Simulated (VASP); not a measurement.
A run of VASP 6.6.1:

INCAR

```
SYSTEM = Rb6Zn6F17
PREC = Accurate ; ENCUT = 520
EDIFF = 1E-6 ; ISMEAR = -1
SIGMA = 0.05 ; LREAL = Auto
LASPH = .True. ; NELM = 100
ALGO = Fast ; ISIF = 2
LWAVE = .False. ; LCHARG = .False.
NBANDS = 142 ; NELECT = 244.0
```

File KPOINTS:

```
Automatic mesh
0
Gamma
  2 2 1
  0 0 0
```

The input POSCAR:

```
Rb6Zn6F17
1.0
    6.0057560000      0.0000000000      0.0000000000
   -3.0028780000      5.2011370000      0.0000000000
    0.0000000000      0.0000000000     14.7023850000
Rb Zn F
6 6 17
Direct
    0.6586375916      0.3173344598      0.9133008012
    0.3705642120      0.7144207122      0.4043833705
    0.3084991393      0.6998854289      0.1060644242
    0.6615895731      0.3303316179      0.5891629147
    0.0225602995      0.0187459011      0.2406412293
    0.0238659691      0.0270517773      0.7604548514
    0.6969844405      0.2835341580      0.1410247385
    0.3277143595      0.6990202335      0.6586210333
    0.3516974390      0.6566064305      0.8466993620
    0.6845362719      0.3168153425      0.3530719676
   -0.0502400087      0.0041529381     -0.0170108455
    0.0078403697      0.0046912819      0.5100396976
    0.1988907790      0.3795323984      0.9332499455
    0.6052266191      0.8590237096      0.9336172329
    0.1567833000      0.8595428269      0.9430442748
    0.8516122562      0.1429879659      0.4141096836
    0.3414132129      0.1169359700      0.1146072559
    0.8495697462      0.6218063473      0.4137696027
    0.3635860891      0.1617146405      0.4194489534
    0.1234771880      0.2946086596      0.5968147345
    0.1506062636      0.7895773559      0.5543998474
    0.9005683650      0.2326414397      0.0647105895
    0.7137960299      0.5695485429      0.0842856448
    0.6574119131      0.7865972383      0.5517812246
    0.0273512001      0.5466304771      0.7625225431
    0.5148828406      0.0896342473      0.2669498860
    0.4762210588      0.5063700495      0.7382339668
    0.4724015720      0.9146653895      0.7580402771
    0.9483951262      0.4184085134      0.2307108677
```

Potentials or basis: VASP PAW LDA potentials, release 64 (Rb_sv, Zn, F).

Command:

```bash
$ cat potpaw_LDA.64/Rb_sv/POTCAR potpaw_LDA.64/Zn/POTCAR potpaw_LDA.64/F/POTCAR > POTCAR
$ mpirun -np 1 vasp_std > vasp.out
```

Hardware: 1 thread of Intel(R) Xeon(R) 6975P-C (Granite Rapids), with other jobs on the host.

Question: How long does it take, and how much memory?

Answer: It took 10 min on 1 thread of Intel(R) Xeon(R) 6975P-C (Granite Rapids), with other jobs on the host, peak memory 0.5 GiB. Counts: scf iterations 26, k points 4.
